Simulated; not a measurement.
Ir:

```
Ir
1.0
     0.00000    1.91560    1.91560
     1.91560    0.00000    1.91560
     1.91560    1.91560    0.00000
Ir
1
Direct
  0.00000 0.00000 0.00000
```

Program: an electronic-structure code. Alike in all runs: task band structure; potentials or basis all-electron LAPW, scalar-relativistic; no spin polarisation; cell as given; k mesh 12 × 12 × 12; cutoff (eV) 284; smearing fermi-dirac 0.05 eV; basis error allowed 0.001 eV/atom.

Question: Order these runs on this cell by their pressure, lowest first.
A. level PBEsol
B. level LDA
C. level r2SCAN

Answer: B (-6.6 GPa), A (-0.7 GPa), C (3.7 GPa).

Runs at the PBE level aren't shown here.

Timing: 3 timed runs behind this needed 10 to 14 s of wall time each, on one thread of Arm Neoverse V1. The hosts were shared, so the times are rough. The program was a development build.
